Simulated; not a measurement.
# ZrB: convergence with smearing width

Input of the first run (smearing width 0.3 eV); the others differ in this setting and in those tied to it:

input.yaml

```yaml
crystal:
  lattice:
    - [0.0, 2.325, 2.325]
    - [2.325, 0.0, 2.325]
    - [2.325, 2.325, 0.0]
  atoms:
    - { symbol: Zr, position: [-0.001592, 0.009886, 0.00417] }
    - { symbol: B, position: [0.502429, 0.491319, 0.515216] }
kpoints:
  mp_grid: { grid: [6, 6, 6] }
scf:
  occupations: { method: fermi_dirac, width: 0.3 }
hamiltonian:
  xc: lda
  pseudopotentials: { kind: all_electron, lapw: { basis_error: 0.001 } }
output:
  forces: true
  stress: true
  eigenvalues: true
```

Potentials or basis: all-electron LAPW, scalar-relativistic.

Launch:

```sh
$ dft run input.yaml --threads 1 --pin off --max-ram 3072MiB --backend cpu --events-out ev --progress --plain --runs-dir out
```

The cell isn't the ideal one: atoms moved at random, drawn with an rms of 0.05 Å.

Hardware: 1 thread of AMD EPYC 9R45 96-Core Processor (Zen 5), with other jobs on the host.

Task: The values tried are 0.3 eV, 0.2 eV, 0.15 eV, 0.1 eV, 0.05 eV, 0.025 eV, 0.01 eV, loosest first. From which on does the largest force stay within 0.005 eV/Å of the tightest run that finished?

Result: From 0.05 eV on.

```
smearing width  energy less the tightest run, at zero smearing (meV/atom)  pressure (GPa)  largest force (eV/Å)  SCF cycles  CPU time (s)  peak memory (GiB)
        0.3 eV                                                      -0.06           26.04                 0.525           9           7.4               0.38
        0.2 eV                                                      -2.20           25.80                 0.527           8           7.1               0.38
       0.15 eV                                                      -3.42           25.72                 0.535           8           6.9               0.37
        0.1 eV                                                      -3.34           25.65                 0.543           8           6.7               0.37
       0.05 eV                                                      -1.55           25.58                 0.542           7           6.1               0.38
      0.025 eV                                                      -0.50           25.59                 0.539           9           6.8               0.38
       0.01 eV                                                       0.00           25.63                 0.538           9           6.8               0.38
```

Against the tightest run, the energy stays within 1 meV/atom from 0.025 eV on; the pressure stays within 0.1 GPa from 0.15 eV on. Narrower smearing needs a denser k mesh, so at a fixed mesh the narrowest width isn't the most accurate. The tightest run that finished is the yardstick and may itself not be fully converged.

Caveat, for the tightest run too: the k mesh is coarse (spacing up to 0.39 Å⁻¹), so the values aren't converged; the k mesh is thin for a metal, which can move the energy by tens of meV per atom.
